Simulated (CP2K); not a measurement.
Crystal: MnS.

```xyz
2
Lattice="3.6833 0.0000 0.0000 1.8417 3.1898 0.0000 1.8417 1.0633 3.0074" Properties=species:S:1:pos:R:3 pbc="T T T"
Mn    0.0000    0.0000    0.0000
S     3.6833    2.1266    1.5037
```

Program: CP2K 2026.2. Alike in all runs: task band structure; spin collinear, ferromagnetic start; cell as given; k mesh 9 × 9 × 9.

**Question.** Order these runs on this cell by their pressure, lowest first.
A. level LDA; potentials or basis GTH_POTENTIALS Mn GTH-PADE-q15, S GTH-PADE-q6; TZVP-MOLOPT-PBE-GTH basis; smearing fermi-dirac 0.05 eV; EPS_DEFAULT 1.0E-10; points a segment of the path (NPOINTS) 10; bands added on the path 6; CUTOFF of the grids 450 Ry
B. level PBEsol; potentials or basis POTENTIAL_UZH Mn GTH-PBE-q15, S GTH-PBE-q6; TZVP-MOLOPT-PBE-GTH basis; smearing fermi-dirac 0.05 eV; EPS_DEFAULT 1.0E-9; points a segment of the path (NPOINTS) 6; bands added on the path 2; CUTOFF of the grids 450 Ry
C. level r2SCAN; potentials or basis POTENTIAL_UZH Mn GTH-SCAN-q15, S GTH-SCAN-q6; TZVP-MOLOPT-SCAN-GTH basis; smearing fermi-dirac 0.1 eV; EPS_DEFAULT 1.0E-9; points a segment of the path (NPOINTS) 10; bands added on the path 4; CUTOFF of the grids 675 Ry

**Answer.** A (-9.7 GPa), B (-5.2 GPa), C (1.9 GPa).

Caveats: the basis of atomic orbitals isn't converged, which shifts pressures, moduli and gaps; a cell with one magnetic atom can't hold antiferromagnetic order, which such compounds often take; the potentials were made for another functional, which shifts forces and pressure (some runs).

Runs at the PBE level aren't shown here.

Wall-clock times with 2 atoms in the input: LDA band structure, 2.3 min; PBEsol band structure, 3.4 min; r2SCAN band structure, 3.5 min. They ran on 2 threads of Intel Xeon Platinum 8375C (Ice Lake). Launch command: `OMP_NUM_THREADS=2 cp2k.psmp -i mns_bands.inp -o mns_bands.out`. This isn't a like-for-like benchmark. The hosts were shared with other jobs.
